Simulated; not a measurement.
## Ga2AsP: axial (c/a) deformation path

Level of theory: DFT PBE, scalar-relativistic, plane waves, PAW. The runs took a 350 eV cutoff, a Γ-centred 6×6×6 mesh and Gaussian smearing (0.05 eV). The mesh is coarse. The cutoff lies under the one recommended for these potentials. No spin polarisation. Energies are free energies at this smearing, counted from the undisturbed cell; pressure is positive in compression.

Zero of the scan (as given, not relaxed at this level; it stands at 2.7 GPa, and it needn't be the usual structure):

```
CELL_PARAMETERS angstrom
1.96511 1.13456 6.41726
-1.96511 1.13456 6.41726
0.00000 -2.26911 6.41726
ATOMIC_POSITIONS crystal
Ga 0.99756 0.99756 0.99756
Ga 0.50249 0.50249 0.50249
P 0.62502 0.62502 0.62502
As 0.12493 0.12493 0.12493
```

At fixed volume and fractional coordinates, lengths along (0.000, 0.000, 1.000) are scaled against those across it; ρ is that ratio over its starting value.

| ρ | ΔE (meV/atom) | pressure (GPa) | gap on the mesh (eV) |
| --- | --- | --- | --- |
| 0.800 | 453.5 | 10.2 | 0.00 |
| 0.850 | 227.5 | 6.5 | 0.22 |
| 0.920 | 55.5 | ? | ? |
| 0.960 | 12.7 | 2.9 | 0.88 |
| 1.000 | 0.0 | 2.7 | 0.99 |
| 1.050 | 17.3 | 3.0 | 0.87 |
| 1.100 | 63.0 | ? | ? |
| 1.200 | 212.6 | 6.4 | 0.00 |
| 1.300 | 402.2 | 9.7 | 0.00 |

Where the gap reads zero the k-mesh, chosen for the insulator, is on the coarse side.

Problem. Give the withheld values.

Solution. pressure (GPa) at ρ = 0.920: 3.7; gap on the mesh (eV) at ρ = 0.920: 0.61; pressure (GPa) at ρ = 1.100: 3.8; gap on the mesh (eV) at ρ = 1.100: 0.56.

Cost: 9 runs of about 0.41 core-minutes in all, on Intel Xeon 6975P-C (Granite Rapids) (shared hosts).